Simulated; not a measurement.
# BaBrF: pressure against volume

BaBrF, P4/nmm, a = 4.401 Å, c = 7.240 Å. The structure is a COD entry; whether it is the stable form wasn't checked. The program: LDA, PAW, 420 eV, Γ-centred 6×6×4 mesh on 6 atoms, Gaussian smearing 0.02 eV; no spin polarisation. Shape and atoms are relaxed at each volume; pressure is positive in compression.

```tsv
V (Å³/atom)	P (GPa)
21.970	?
22.671	1.65
23.373	-0.01
24.074	-1.39
24.775	-2.52
```

Problem. Take V0 = 23.373 Å³/atom, count pressures from its P0 = -0.01 GPa, fit the third-order Birch–Murnaghan form to the other rows, and predict the missing pressure.

Solution. With the Eulerian strain f = ½[(V0/V)^(2/3) − 1] and y = (P − P0)/[3f(1 + 2f)^(5/2)], the form is the line y = B0 + 1.5 B0 (B0′ − 4) f. Rows (f, y): 0.01027, 51.2; -0.00975, 49.6; -0.01905, 48.4. Means f = -0.006177, y = 49.733; Σ(Δf)² = 0.0004490, ΣΔfΔy = 0.04176; the slope is their ratio. y = 50.31 + 93.02 f GPa, so B0 = 50.3 GPa and B0′ = 4 + 2 × (93.02)/(3 × 50.31) = 5.23. At V = 21.970, f = 0.02107, y = 52.27 and P = 3.65 GPa. The run gave 3.64 GPa, so the fit is 0.01 GPa too high, a small miss on the scale of the series. The form still works here, 33 % of the fitted range beyond its end.

Cost: 5 runs of about 2.9 core-minutes in all, on Arm Neoverse V2 (shared hosts).